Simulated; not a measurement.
LaTe:

```
CELL_PARAMETERS angstrom
0.00000 3.21800 3.21800
3.21800 0.00000 3.21800
3.21800 3.21800 0.00000
ATOMIC_POSITIONS crystal
La 0.00000 0.00000 0.00000
Te 0.50000 0.50000 0.50000
```

| Item | Value |
| --- | --- |
| Program | unnamed code |
| Task | relaxation of cell and atoms |
| Functional | RPBE |
| Potentials or basis | built-in PAW |
| Cutoff | 420 eV (not typed: the program's choice for these potentials) |
| k mesh | 7 × 7 × 7 |
| Occupations | fermi-dirac, width 0.05 eV |
| Spin | no spin polarisation |

At the start: volume 33.32 Å³/atom.

Problem. Where does the relaxation end?

Solution. It ends after 5 steps and the volume is 35.11 Å³/atom (+5.4 %); space group Fm-3m (No. 225, to 0.05 Å).

The path:
```tsv
step	energy change (eV)	largest force (eV/Å)	volume (Å³)
1	0.0000	0.0000	66.65
2	-0.0185	0.0000	72.59
3	-0.0303	0.0000	70.42
4	-0.0305	0.0000	70.21
5	-0.0308	0.0000	70.21
```

Final structure:
```yaml
crystal:
  lattice:
    - [0.00000, 3.27441, 3.27441]
    - [3.27441, 0.00000, 3.27441]
    - [3.27441, 3.27441, 0.00000]
  atoms:
    - { symbol: La, position: [0.00000, 0.00000, 0.00000] }
    - { symbol: Te, position: [0.50000, 0.50000, 0.50000] }
```

Caveat: the plane-wave basis is chosen anew once the cell has moved, so the energies of steps on either side of that aren't comparable; the PAW data sets come from PBE, with cores solved anew for the run's functional, which leaves a small shift of forces and pressure.

The RPBE cell relaxation behind this (2 atoms in its input) took 5.4 s on 2 threads of Intel Xeon Platinum 8375C (Ice Lake), with a peak memory of 0.44 GiB. The command was `dft run input.yaml --threads 2 --pin off --max-ram 5632MiB --backend cpu --events-out ev --progress --plain --runs-dir out`. The host was shared with other jobs. The program was a development build.
